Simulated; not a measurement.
**LiPd: strong compression**

One table from this session's results is given with a row withheld; the runs are named, their logs left out.

Computed with an electronic-structure code (DFT, PBEsol, PAW with the program's default frozen-core files, scalar-relativistic, unless a step's input says otherwise).

## The structure to begin with

It takes space group P-6m2 (No. 187, hexagonal). The conventional cell has a = 2.767 Å, b = 2.767 Å, c = 4.131 Å, α = 90.00°, β = 90.00°, γ = 120.00°. Li (site symmetry -6m2) has 6 Pd at 2.61 Å and 6 Li at 2.77 Å as nearest neighbours. Pd (site symmetry -6m2) has 6 Li at 2.61 Å and 6 Pd at 2.77 Å as nearest neighbours.

Coordinates:

```xyz
2
Lattice="2.7673 0.0000 0.0000 -1.3837 2.3966 0.0000 0.0000 0.0000 4.1306" Properties=species:S:1:pos:R:3 pbc="T T T"
Li    0.0000    0.0000    0.0000
Pd    0.0000    1.5977    2.0653
```

Whether this phase is the stable one at these pressures isn't tested.

Atoms are numbered in the order of the input: Li1, Pd2.

The first run:

File input.yaml:

```yaml
crystal:
  lattice:
    - [2.7673, 0.0, 0.0]
    - [-1.38365, 2.3965520999, 0.0]
    - [0.0, 0.0, 4.1306]
  atoms:
    - { symbol: Li, position: [0.0, 0.0, 0.0] }
    - { symbol: Pd, position: [0.3333333333, 0.6666666667, 0.5] }
kpoints:
  mp_grid: { grid: [15, 15, 9] }
scf:
  occupations: { method: fermi_dirac, width: 0.05 }
hamiltonian:
  xc: pbesol
  pseudopotentials: { kind: paw }
output:
  forces: true
  stress: true
relax:
  f_tol: 0.01
  max_steps: 30
  cell: { stress_tol: 0.05, fix: [volume] }
```

The run is started by

```sh
$ dft run input.yaml --threads 1 --pin off --max-ram 2048MiB --backend cpu --events-out ev --progress --plain --runs-dir out
```

Among the steps run: Shape and atoms relaxed at the given volume, PAW; Volume scaled by 1, PAW; Shape and atoms relaxed at 0.9 of the volume, PAW; Volume scaled by 0.9, PAW; Shape and atoms relaxed at 0.5 of the volume, PAW; More of the same log: shape and atoms relaxed at 0.5 of the volume; Volume scaled by 0.5, PAW; Shape and atoms relaxed at 0.4 of the volume, PAW; Volume scaled by 0.4, PAW.

One table of the session follows, with a row left open; its other results are not shown here.

| method | volume over the first | volume (Å³/atom) | pressure (GPa) |
| --- | --- | --- | --- |
| PAW | 1 | 13.697 | -1.24 |
| PAW | 0.9 | ? | ? |
| PAW | 0.5 | 6.849 | 250.15 |
| PAW | 0.4 | 5.479 | 551.39 |

Estimate the missing values for PAW, 0.9.

**Answer.** volume (Å³/atom): 12.327; pressure (GPa): 9.82. In the column «volume (Å³/atom)» it lies between PAW, 0.5 (6.849) and PAW, 1 (13.697).

To keep in mind: Warnings in the runs' records: gradients without spin orbit.

Cost: 8 timed runs behind this (inputs of 2 atoms) took 5.2 to 24 s of wall time each (median 12 s), on one thread of Arm Neoverse V1. The hosts were shared, so the times are rough. The program was a development build.
